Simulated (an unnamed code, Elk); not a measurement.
## LuH₂ by two all-electron programs

```
Lu H
1.0
     0.00000    2.51650    2.51650
     2.51650    0.00000    2.51650
     2.51650    2.51650    0.00000
Lu H
1 2
Cartesian
  0.0000 0.0000 0.0000
  1.2583 1.2583 1.2583
  3.7748 3.7748 3.7748
```

Atoms are numbered in the order listed.

The cell is COD entry 9009021, as deposited and not checked against the literature; nothing was relaxed.

Spin–orbit coupling is left out, though it moves levels of the heavy atoms by tenths of an eV or more.

All numbers are computed: DFT, PBE, all-electron LAPW, scalar-relativistic (unnamed code); DFT, PBE, all-electron APW+lo, Dirac cores, scalar-relativistic bands (Elk 11.2.3 with local patches).

For LAPW: a Γ-centred 8×8×8 k mesh, Fermi–Dirac smearing of 0.02 eV, basis error target 1 meV/atom, no spin polarisation. Elk uses a Γ-centred 8×8×8 k mesh, Fermi–Dirac smearing of 0.0272 eV, R·Kmax = 8 on the mean sphere radius, lmax = 10.

Levels are in eV from the Fermi level of each run, named by the unnamed code's filling and matched by band index.

Question: Give the gap or its absence and band levels at some symmetry points as each program finds them.

Answer: Gap: none: with an odd electron count and no spin polarisation the bands can't all be full, a metal in this set-up (in compounds, spin order or a distortion in a larger cell can open a gap).
```csv
quantity,unnamed code,Elk,difference
"third level below zero at X (0.500, 0.000, 0.500)",-4.984,-4.991,-0.007
"highest filled level at X (0.500, 0.000, 0.500)",-2.369,-2.365,+0.004
"lowest empty level at X (0.500, 0.000, 0.500)",5.874,5.893,+0.019
"third level below zero at L (0.500, 0.500, 0.500)",-4.974,-4.981,-0.007
"highest filled level at L (0.500, 0.500, 0.500)",-4.034,-4.029,+0.005
"lowest empty level at L (0.500, 0.500, 0.500)",1.419,1.424,+0.005
"third empty level at L (0.500, 0.500, 0.500)",4.779,4.785,+0.006
"third level below zero at W (0.500, 0.250, 0.750)",-4.613,-4.613,0.000
"highest filled level at W (0.500, 0.250, 0.750)",-1.136,-1.131,+0.005
"lowest empty level at W (0.500, 0.250, 0.750)",1.666,1.669,+0.003
```

Question: How closely do the listed levels (all under 8 eV) agree, and where least?

Answer: On average within 6 meV; the largest difference is 19 meV, for the lowest empty level at X (0.500, 0.000, 0.500). Mesh, smearing or basis can differ between the runs, so the differences give a measure of numerical error and don't rank the programs.

Wall-clock times with 3 atoms in the input: unnamed code, 5.6 s on one thread of AMD EPYC 9R45 (Zen 5). Some hosts were shared, so the times are rough. The unnamed code was a development build.
